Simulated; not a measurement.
# Al₃Ni₂: checking dH/dP = V

Theory: DFT PBEsol, scalar-relativistic, plane waves, PAW. (420 eV cutoff, 12×12×8 k-mesh, Gaussian smearing of 0.10 eV, no spin polarisation)

Reference structure (relaxed):

```
CELL_PARAMETERS angstrom
4.00314 0.00000 0.00000
-2.00157 3.46682 0.00000
0.00000 0.00000 4.85946
ATOMIC_POSITIONS crystal
Al 0.00000 0.00000 0.00000
Al 0.33333 0.66667 0.64778
Al 0.66667 0.33333 0.35222
Ni 0.33333 0.66667 0.14557
Ni 0.66667 0.33333 0.85443
```

Cell and atoms were relaxed at each target pressure within the start's symmetry (P-3m1), at zero temperature; other phases can be more stable under pressure. H = E + PV with P the target; E is the free energy at the smearing used, whose derivative the pressure is, per atom and counted from zero pressure. Spin polarisation was left out, and a magnetic state may lie lower.

| P (GPa) | V (Å³/atom) | E − E0 (meV) | H − H0 (meV) |
| --- | --- | --- | --- |
| 0 | 13.488 | 0.0 | 0.0 |
| 3 | 13.218 | 2.5 | 250.0 |
| 8 | 12.824 | 15.9 | 656.2 |
| 15 | 12.360 | 48.9 | 1206.1 |
| 30 | 11.583 | 156.2 | 2325.1 |
| 60 | 10.518 | 448.0 | 4387.0 |

Question: Thermodynamics gives dH/dP = V along a relaxed path. Integrate V over P by the trapezoid rule and compare with the computed enthalpies.

Answer: With 1 eV/Å³ = 160.22 GPa, each step adds the mean volume times ΔP / 160.22:
```
P (GPa)  ∫V dP (meV) H − H0 (meV) difference (meV)
      3        250.0         250.0               0.0
      8        656.4         656.2               0.2
     15       1206.6        1206.1               0.5
     30       2327.4        2325.1               2.3
     60       4396.6        4387.0               9.6
```

V(P) curves upward, so the trapezoid rule runs high; integrating a smooth curve through the same points puts that excess at about 9.7 meV at 60 GPa, against the 9.6 meV found.

Question: At 60 GPa, how much of the enthalpy change is stored energy and how much is the PV term?

Answer: E rises by 448 meV/atom and PV is 60 × 10.518 / 160.22 = 3939 meV/atom, so PV makes 90 % of ΔH. So between rival structures at high pressure a small difference in volume can outweigh the difference in energy: 1 % of this volume is worth 39.4 meV/atom at this pressure.

Question: What bulk modulus do the lowest pressures give?

Answer: From the pressures that the runs reached, -2.99 GPa (13.788 Å³) and 3.01 GPa (13.218 Å³), B = −ΔP/Δln V = 6.00 / 0.0422 = 142 GPa, a mean over that range.

Cost: 7 of the runs behind this (inputs of 5 atoms) took 46 to 63 s of wall time each (median 50 s), on one thread of Arm Neoverse V2. Of these: PBEsol cell relaxation, 57 s. Launch command: `dft run input.yaml --threads 1 --pin off --max-ram 2560MiB --backend cpu --events-out ev --progress --plain --runs-dir out`. The hosts were shared with other jobs. The program was a development build.
